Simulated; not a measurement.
The system is TePt.

```
CELL_PARAMETERS angstrom
1.98157 1.14406 6.66103
-1.98157 1.14406 6.66103
0.00000 -2.28812 6.66103
ATOMIC_POSITIONS crystal
Pt 0.12967 0.12967 0.12967
Pt 0.87033 0.87033 0.87033
Te 0.40200 0.40200 0.40200
Te 0.59800 0.59800 0.59800
```

Program: an electronic-structure code. Alike in all runs: task band structure; potentials or basis built-in PAW; cell as given; cutoff (eV) 420; smearing fermi-dirac 0.05 eV.

**Question.** Order these runs on this cell by their pressure, lowest first.
A. level PBEsol; spin SOC, no magnetisation; k mesh 6 × 6 × 6
B. level BLYP; spin off; k mesh 8 × 8 × 8
C. level revPBE; spin off; k mesh 8 × 8 × 8

**Answer.** A (-0.4 GPa), C (6.7 GPa), B (12.7 GPa).

Caveats: the PAW data sets come from PBE, with cores solved anew for the run's functional, which leaves a small shift of forces and pressure.

Cost: 3 timed runs behind this (inputs of 4 atoms) took 11 to 98 s of wall time each, on 2 threads of Intel Xeon Platinum 8259CL (Skylake/Cascade Lake). The hosts were shared, so the times are rough. The program was a development build.
